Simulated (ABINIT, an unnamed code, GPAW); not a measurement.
TiW: 3 runs at one level of theory

```
W Ti
1.0
     1.59373   -2.25463    0.00000
     1.59373    2.25463    0.00000
     0.00000    0.00000    4.46812
W Ti
1 1
Direct
  0.50000 0.50000 0.50000
  0.00000 0.00000 0.00000
```

The cell comes from a database or a generator and needn't be the stable form of this composition.

Alike in all runs: task single point; functional PBEsol; k mesh 10 × 10 × 6; occupations fermi-dirac, width 0.05 eV; no spin polarisation; no spin-orbit coupling. Pressure is positive in compression and, in plane waves, holds the error of the finite cutoff.

```
                           program and potentials  plane-wave cutoff (eV)  notes  band gap (eV)  pressure (GPa)
GPAW, PAW data sets generated for this functional                     600      -         no gap           -5.39
  unnamed, all-electron LAPW, scalar-relativistic                       -      -         no gap           -5.21
  ABINIT, PseudoDojo NC SR PBEsol v0.4.1 standard                    1143      -         no gap           -5.11
```

None finds a gap. The pressure spans -5.39 (GPAW, PAW data sets generated for this functional) to -5.11 GPa (ABINIT, PseudoDojo NC SR PBEsol v0.4.1 standard), with all-electron results at -5.21.

The functional is the same throughout but for its coding, so the spread measures potentials, basis and numerics; runs on potential files found faulty are left out.

Wall-clock times with 2 atoms in the input: PBEsol single point in the unnamed code, 48 s on one thread of Arm Neoverse V1. The times give a sense of scale. The hosts were shared with other jobs. The unnamed code was a development build.
